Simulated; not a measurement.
ZrTiO₄: stable or not

It was relaxed at this level from a Materials Project cell.

Method: DFT PBE, scalar-relativistic, plane waves, PAW. Settings of the last relaxation (12-atom cell): 420 eV, 6×6×4 k points, Gaussian smearing of 0.02 eV, no spin polarisation.

Space group P2_12_12 (No. 18). a = 4.762 Å, b = 5.128 Å, c = 5.702 Å, α = 90.00°, β = 90.00°, γ = 90.00°
| atom | site | symmetry | x | y | z |
| --- | --- | --- | --- | --- | --- |
| Zr | 2b | ..2 | 0.0000 | 0.5000 | 0.9223 |
| Ti | 2a | ..2 | 0.0000 | 0.0000 | 0.5697 |
| O | 4c | 1 | 0.7373 | 0.1758 | 0.3767 |
| O | 4c | 1 | 0.2828 | 0.3395 | 0.1472 |

Energies over the elements count from the elements' standard structures at the same level (O₂ as a molecule), with no fitted energy shifts.

Q: These tests were run: energy against the elements; phonons on a 2×1×1 q mesh. What do they show?

A:

```csv
test,result
energy against the elements,−3.178 eV/atom
phonons on a 2×1×1 q mesh,"no imaginary mode on the mesh, but the interpolation dips to 108i cm⁻¹ between its points"
```

It fails none of these tests outright. Competing phases weren't compared here. Undecided within the accuracy: phonons on a 2×1×1 q mesh.

The run for the phonons used a 6×6×4 k mesh.

Wall time of the runs, where recorded: PBE single point (12 atoms), 33 s; PBE cell relaxation (12 atoms), 3.1 min; PBE phonon run, 18 min. They ran on 4 threads of Intel Xeon at 2.5 GHz (Skylake/Cascade Lake). The times give a sense of scale, and aren't a controlled comparison. The hosts were shared with other jobs. The program was a development build.
